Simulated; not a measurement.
BiPO$_{4}$: the gap from level to level

A database entry relaxed whole under r2SCAN at zero pressure (P2_1/m, No. 11):

```
CELL_PARAMETERS angstrom
4.72880 0.00000 -0.01810
0.00000 7.10717 0.00000
-0.55029 0.00000 4.84936
ATOMIC_POSITIONS crystal
Bi 0.16217 0.75000 0.13993
Bi 0.83783 0.25000 0.86007
P 0.30713 0.25000 0.37376
P 0.69287 0.75000 0.62624
O 0.23709 0.25000 0.67599
O 0.76291 0.75000 0.32401
O 0.36713 0.75000 0.60591
O 0.63287 0.25000 0.39409
O 0.17431 0.41986 0.20932
O 0.82569 0.91986 0.79068
O 0.82569 0.58014 0.79068
O 0.17431 0.08014 0.20932
```

Its volume is 13.58 Å³ an atom, +1.0 % against the entry's 13.44, a cell as deposited in COD (1985).

Single points on this cell with plane-wave PAW DFT (r2SCAN 500 eV, hybrids 420 eV; fermi-dirac occupations of width 0.020 eV; no moments): r2SCAN on a 6×4×4 Γ-centred mesh; r2SCAN with spin-orbit coupling on a 2×2×2 Γ-centred mesh; HSE06 on a 4×2×4 Γ-centred mesh; PBE0 on a 4×2×4 Γ-centred mesh.

**Question.** What does each level give for gap and charges?

**Answer.** The runs give:

| level | gap (eV), or kind | pressure (GPa) | Bader charge of Bi (e) | Bader charge of P (e) | Bader charge of O (e) |
| --- | --- | --- | --- | --- | --- |
| r2SCAN | 4.53 | 0.0 | +2.16 | +3.87 | -1.51 |
| r2SCAN with spin-orbit coupling | 3.88 | 0.2 | +2.12 | +3.87 | -1.50 |
| HSE06 | 5.29 | -0.6 | +2.19 | +3.87 | -1.51 |
| PBE0 | 6.01 | -0.7 | +2.19 | +3.87 | -1.51 |

Under r2SCAN the gap is 4.53 eV, over mesh and band path. HSE06 moves it by +0.75 eV and PBE0 by +1.48 eV; PBE0 keeps its exact exchange at long range, which widens the gap over HSE06's by 0.72 eV on their common mesh. Spin-orbit coupling moves the r2SCAN gap by -0.65 eV, which the hybrid values lack.

Caveats: the relaxation kept the start's symmetry; HSE06 is read on its mesh and at the zone's corners, PBE0 on its mesh alone; hybrid pressures are good to a few tenths of a GPa; pressure is positive in compression.

Timing: 5 timed runs behind this (inputs of 12 atoms) took 35 s to 2.5 min of wall time each (median 76 s), on 4 threads of Intel Xeon 6975P-C (Granite Rapids). Launch command: `dft run input.yaml --threads 4 --pin off --max-ram 10240MiB --backend cpu --events-out ev --progress --plain --runs-dir out`. The hosts were shared, and the program was a development build.
